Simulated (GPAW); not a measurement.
# PbSe (Clausthalite) (Fm-3m) in GPAW: a series of runs, part 2 of 2

GPAW 26.7.0. Earlier steps stand in the parts before.

## 5. Single point, PBE

Contents of run.py:

```python
from ase import Atoms
from ase.dft.bandgap import bandgap
from ase.io import write
from ase.units import GPa
from gpaw import GPAW, PW

atoms = Atoms(['Pb', 'Se'],
              cell=[[0.0, 3.06065, 3.06065],
                    [3.06065, 0.0, 3.06065],
                    [3.06065, 3.06065, 0.0]],
              scaled_positions=[[0.0, 0.0, 0.0],
                                [0.5, 0.5, 0.5]],
              pbc=True)

calc = GPAW(mode=PW(600),
            xc='PBE',
            kpts={'size': (8, 8, 8), 'gamma': True},
            occupations={'name': 'methfessel-paxton', 'order': 0, 'width': 0.028999999999999998},
            nbands=19,
            convergence={'density': 1e-05, 'energy': 1e-05},
            maxiter=150,
            txt='gpaw.txt')
atoms.calc = calc
energy = atoms.get_potential_energy()
forces = atoms.get_forces()
stress = atoms.get_stress()
calc.write('gs.gpw')
write('result.traj', atoms)
print(f'Energy: {energy:.6f} eV')
print('Forces (eV/A):')
print(forces.round(4))
print('Stress (GPa):', (stress / GPa).round(3))
print('Fermi level:', round(calc.get_fermi_level(), 4), 'eV')
print(f'Gap: {bandgap(calc)[0]:.4f} eV, direct: {bandgap(calc, direct=True)[0]:.4f} eV')
```

Potentials or basis: GPAW PAW data sets (gpaw-data 1.2.1), pw.

Command:

```
$ OMP_NUM_THREADS=1 python run.py
```

gpaw.txt:

```text
__  _  _
 | _ |_)|_||  |
 |__||  | ||/\| - 26.7.0

Input parameters:
  mode=PW(ecut=600.0),
  convergence={'density': 1e-05, 'energy': 1e-05},
  kpts=MonkhorstPack(size=(8, 8, 8), gamma=True),
  maxiter=150,
  nbands=19,
  occupations=Occupations(name='methfessel-paxton', order=0, width=0.028999999999999998),
  xc=XC(name='PBE')

Diagonalizing LCAO Hamiltonian
Converting LCAO to pw mode

                Se

       Pb

Atoms  # Å, Bohr magnetons
|   | symbol |        x |        y |        z |    initial magnetic moments |
|---|--------|----------|----------|----------|-----------------------------|
| 0 |     Pb | 0.000000 | 0.000000 | 0.000000 | ( 0.0000,  0.0000,  0.0000) |
| 1 |     Se | 3.060650 | 3.060650 | 3.060650 | ( 0.0000,  0.0000,  0.0000) |

Unit cell  # Å
| periodic |        x |        y |        z |  lengths |    angles |
|----------|----------|----------|----------|----------|-----------|
|      yes | 0.000000 | 3.060650 | 3.060650 | 4.328413 | 60.000000 |
|      yes | 3.060650 | 0.000000 | 3.060650 | 4.328413 | 60.000000 |
|      yes | 3.060650 | 3.060650 | 0.000000 | 4.328413 | 60.000000 |

Number of symmetries: 48
Symmetry operations  # r_c * U_cc + t_c -> r_c
|    | kind |            matrix            |
|----|------|------------------------------|
|  0 |  σ   |  1, 0, 0,  1, 0,-1,  1,-1, 0 |
|  1 |  C2  |  1, 0, 0,  1,-1, 0,  1, 0,-1 |
|  2 |  E   |  1, 0, 0,  0, 1, 0,  0, 0, 1 |
|  3 |  σ   |  1, 0, 0,  0, 0, 1,  0, 1, 0 |
|  4 |  C4  |  1, 0,-1,  1, 0, 0,  1,-1, 0 |
|  5 |  S6  |  1, 0,-1,  1,-1, 0,  1, 0, 0 |
|  6 |  σ   |  1, 0,-1,  0, 1,-1,  0, 0,-1 |
|  7 |  C3  |  1, 0,-1,  0, 0,-1,  0, 1,-1 |
|  8 |  S6  |  1,-1, 0,  1, 0, 0,  1, 0,-1 |
|  9 |  C4  |  1,-1, 0,  1, 0,-1,  1, 0, 0 |
| 10 |  C3  |  1,-1, 0,  0,-1, 1,  0,-1, 0 |
| 11 |  σ   |  1,-1, 0,  0,-1, 0,  0,-1, 1 |
| 12 |  σ   |  0, 1, 0,  1, 0, 0,  0, 0, 1 |
| 13 |  C4  |  0, 1, 0,  0, 1,-1, -1, 1, 0 |
| 14 |  C3  |  0, 1, 0,  0, 0, 1,  1, 0, 0 |
| 15 |  S6  |  0, 1, 0, -1, 1, 0,  0, 1,-1 |
| 16 |  C2  |  0, 1,-1,  1, 0,-1,  0, 0,-1 |
| 17 |  σ   |  0, 1,-1,  0, 1, 0, -1, 1, 0 |
| 18 |  S4  |  0, 1,-1,  0, 0,-1,  1, 0,-1 |
| 19 |  C4  |  0, 1,-1, -1, 1, 0,  0, 1, 0 |
| 20 |  C3  |  0, 0, 1,  1, 0, 0,  0, 1, 0 |
| 21 |  σ   |  0, 0, 1,  0, 1, 0,  1, 0, 0 |
| 22 |  S6  |  0, 0, 1,  0,-1, 1, -1, 0, 1 |
| 23 |  C4  |  0, 0, 1, -1, 0, 1,  0,-1, 1 |
| 24 |  S4  |  0, 0,-1,  1, 0,-1,  0, 1,-1 |
| 25 |  C3  |  0, 0,-1,  0, 1,-1,  1, 0,-1 |
| 26 |  C2  |  0, 0,-1,  0,-1, 0, -1, 0, 0 |
| 27 |  S6  |  0, 0,-1, -1, 0, 0,  0,-1, 0 |
| 28 |  S4  |  0,-1, 1,  1,-1, 0,  0,-1, 0 |
| 29 |  C4  |  0,-1, 1,  0, 0, 1, -1, 0, 1 |
[... 107 lines left out ...]
    |   4s |  2.000 |     -17.277 |    0.847 |
    |   4p |  4.000 |      -6.512 |    1.005 |
    |    s |        |       9.935 |    0.847 |
    |    p |        |      20.699 |    1.005 |
    |    d |        |       0.000 |    0.847 |

    Using partial waves for Se as LCAO basis

Reference energy: -633377.995495  # eV

eigensolver:
  PPCG
  Converge bands: occupied
  niter=2

density mixing:
  MSR1-Mixer
  Pratt-step length: 0.05
  Maximum mixing coefficient: 0.75
  Old densities: 10
  SVD Regularization: 0.005
  Good broyden scale: 1.0
  Trust region scale: 1.0
  Backstep threshold: 4.0
  History deletion threshold: 6.0
  Fourier metric: weight=20.0, sigma=0.015

occupation numbers:
  Methfessel-Paxton:
    width: 0.0290  # eV
    order: 0

poisson solver:
  ecut: 4800.0  # eV

xc functional:
  name: PBE with 2 nearest neighbor stencil

convergence criteria:
- Maximum integral of absolute [dens]ity change: 1e-05 electrons / valence electron
- Maximum [total energy] change in last 3 cyles: 1e-05 eV / valence electron
- Maximum integral of absolute [eigenst]ate change: 4e-08 eV^2 / valence electron
maximum number of iterations: 150

SCF iterations
|iter     | |      energy | eigst |  dens |
|---------|-|-------------|-------|-------|
|iter:   1| |   -8.650817 | -0.26 |       |
|iter:   2| |   -8.591118 | -2.07 | -1.23 |
|iter:   3| |   -8.397270 | -1.90 | -1.28 |
|iter:   4| |   -8.398904 | -3.76 | -1.89 |
|iter:   5| |   -8.399586 | -4.32 | -2.29 |
|iter:   6| |   -8.399612 | -5.59 | -3.23 |
|iter:   7| |   -8.399615c| -6.72 | -3.76 |
|iter:   8| |   -8.399615c| -7.69c| -4.47 |
|iter:   9| |   -8.399615c| -7.81c| -5.22c|

Converged in 9 steps
Energy contributions relative to reference atoms: (reference = -633377.995495)

Energy contributions:
  Kinetic:          19.960768
  Coulomb:         -20.085754
  Zero:             -0.062266
  External:          0.000000
  Xc:               -8.212363
  Entropy:          -0.000000
  Spinorbit:         0.000000
  ----------------------------
  Free energy:      -8.399615
  Extrapolated:     -8.399615

dipole moment: (-25.874213, -25.874213, -25.874213)  # |e|*Ang

Fermi level: 6.259
Eigenvalues  # (at kpt = [0.000, 0.000, 0.000])
| band index |      eig [eV] | occ [0-2] |
|------------|---------------|-----------|
|          0 |       -10.722 |     2.000 |
|        ... |               |           |
|          2 |       -10.720 |     2.000 |
|          3 |       -10.720 |     2.000 |
|          4 |       -10.720 |     2.000 |
|          5 |        -7.475 |     2.000 |
|          6 |        -0.127 |     2.000 |
|          7 |         4.217 |     2.000 |
[... 9 lines left out ...]
|         17 |        14.532 |     0.000 |
|         18 |        15.113 |     0.000 |

Gap: 0.242 eV
Transition (v -> c):
  (s=0, k=28, n=9, [0.50, 0.50, 0.50]) -> (s=0, k=28, n=10, [0.50, 0.50, 0.50])
No difference between direct/indirect transitions

Forces  # eV/Ang
|       x |        y |        z |
|---------|----------|----------|
| 0.00000 | -0.00000 |  0.00000 |  # Pb   0
| 0.00000 |  0.00000 | -0.00000 |  # Se   1

Stress tensor  # eV/Ang^3
|         x |         y |         z |
|-----------|-----------|-----------|
| -0.013862 |  0.000000 |  0.000000 |
|  0.000000 | -0.013862 |  0.000000 |
|  0.000000 |  0.000000 | -0.013862 |

# Writing to gs.gpw (mode='')
```

Results:

```yaml
Free_energy: -8.3996 eV
Pressure: 2.2 GPa
Band_gap_on_the_k_mesh: 0.24 eV, direct
```

Levels at points of the mesh, in eV from the valence-band top:
| k point | band 7 | band 8 | band 9 | band 10 | band 11 | band 12 | band 13 | band 14 |
| --- | --- | --- | --- | --- | --- | --- | --- | --- |
| (0.00, 0.00, 0.00) | -6.27 | -1.93 | -1.93 | -1.93 | 4.65 | 4.65 | 4.65 | 6.49 |
| (0.50, 0.50, 0.00) | -7.34 | -5.03 | -3.28 | -3.28 | 3.66 | 5.55 | 5.55 | 5.99 |
| (0.50, 0.50, 0.50) | -8.78 | -1.51 | -1.51 | 0.00 | 0.24 | 1.63 | 1.63 | 8.52 |

Caveat: spin-orbit coupling is left out, which as a rule narrows the gap of such compounds by several tenths of an eV.

## 6. Single point, PBE

Contents of run.py:

```python
from ase.dft.bandgap import bandgap
from ase.io import read, write
from ase.units import GPa
from gpaw import GPAW, PW

atoms = read('PbSe.xyz')

calc = GPAW(mode=PW(600),
            xc='PBE',
            kpts={'size': (8, 8, 8), 'gamma': True},
            occupations={'name': 'methfessel-paxton', 'order': 0, 'width': 0.03},
            nbands=19,
            convergence={'density': 1e-05, 'energy': 1e-05},
            maxiter=150,
            txt='gpaw.txt')
atoms.calc = calc
energy = atoms.get_potential_energy()
forces = atoms.get_forces()
stress = atoms.get_stress()
calc.write('gs.gpw')
write('result.traj', atoms)
print(f'Energy: {energy:.6f} eV')
print('Forces (eV/A):')
print(forces.round(4))
print('Stress (GPa):', (stress / GPa).round(3))
print('Fermi level:', round(calc.get_fermi_level(), 4), 'eV')
print(f'Gap: {bandgap(calc)[0]:.4f} eV, direct: {bandgap(calc, direct=True)[0]:.4f} eV')
```

Contents of PbSe.xyz:

```xyz
2
Lattice="0.0000000000 3.0606500000 3.0606500000 3.0606500000 0.0000000000 3.0606500000 3.0606500000 3.0606500000 0.0000000000" Properties=species:S:1:pos:R:3 pbc="T T T"
Pb     0.0000000000      0.0000000000      0.0000000000
Se     3.0606500000      3.0606500000      3.0606500000
```

Potentials or basis: GPAW PAW data sets (gpaw-data 1.2.1), pw.

Command:

```
$ OMP_NUM_THREADS=1 python run.py
```

Results (log left out):

```yaml
Free_energy: -8.3996 eV
Pressure: 2.2 GPa
Band_gap_on_the_k_mesh: 0.24 eV, direct
```

Levels at points of the mesh, in eV from the valence-band top:
| k point | band 7 | band 8 | band 9 | band 10 | band 11 | band 12 | band 13 | band 14 |
| --- | --- | --- | --- | --- | --- | --- | --- | --- |
| (0.00, 0.00, 0.00) | -6.27 | -1.93 | -1.93 | -1.93 | 4.65 | 4.65 | 4.65 | 6.49 |
| (0.50, 0.50, 0.00) | -7.34 | -5.03 | -3.28 | -3.28 | 3.66 | 5.55 | 5.55 | 5.99 |
| (0.50, 0.50, 0.50) | -8.78 | -1.51 | -1.51 | 0.00 | 0.24 | 1.63 | 1.63 | 8.52 |

Caveat: spin-orbit coupling is left out, which as a rule narrows the gap of such compounds by several tenths of an eV.

## 7. Summary

| task | level | potentials or basis | cell | k mesh | cutoff (eV) | smearing | random start of the orbitals | eigensolver | optimizer | fmax | max steps | gap on the mesh (eV) | pressure (GPa) |
| --- | --- | --- | --- | --- | --- | --- | --- | --- | --- | --- | --- | --- | --- |
| electron localisation function | LDA | PAW data sets generated in the run's folder for this functional, pw | as given | 5 × 5 × 5 | 510 | fermi-dirac 0.01 eV | yes | - | - | - | - | - | -2.6 |
| relaxation of cell and atoms | BLYP+D3(BJ) | PAW data sets generated in the run's folder for this functional, pw | relaxed to -2 GPa | 8 × 8 × 8 | 600 | fermi-dirac 0.05 eV | - | davidson | BFGS | 0.02 eV/Å | 40 | 0.56 | -2.0 |
| single point | PBE | GPAW PAW data sets (gpaw-data 1.2.1), pw | as given | 8 × 8 × 8 | 600 | gaussian 0.029 eV | - | - | - | - | - | 0.24 | 2.2 |
| single point | PBE | GPAW PAW data sets (gpaw-data 1.2.1), pw | as given | 8 × 8 × 8 | 600 | gaussian 0.03 eV | - | - | - | - | - | 0.24 | 2.2 |

Alike in all rows: no spin polarisation.

Caveats: spin-orbit coupling is left out, which as a rule narrows the gap of such compounds by several tenths of an eV (some runs); the cutoff is short for stress and forces, so pressures can be off by a GPa or more (some runs); the real-space grid changes only in steps as the cell moves (some runs).

Total energies depend on the potentials used, so only differences within one code and one set of settings carry meaning.

## 8. How close it comes

Step 5. Against the measured gap of PbSe, 0.28 eV (direct; 300 K; a printed reference work, monograph), the calculated 0.24 eV is off by -0.04 eV. 2 values of this kind are on record (0.15 to 0.28 eV); this one was drawn at random. Spin-orbit coupling on Pb, Se is left out. The value is that of PBE on a finite k mesh, which can miss the band edges, without temperature or zero-point motion. Semilocal functionals fall short of measured gaps as a rule.

Step 6. A measured gap of PbSe is 0.15 eV (direct; 4.2 K; a printed reference work, monograph); the calculated 0.24 eV misses it by +0.09 eV. 2 values of this kind are on record (0.15 to 0.28 eV); this one was drawn at random. Spin-orbit coupling on Pb, Se is left out. The value is that of PBE on a finite k mesh, which can miss the band edges, without temperature or zero-point motion.
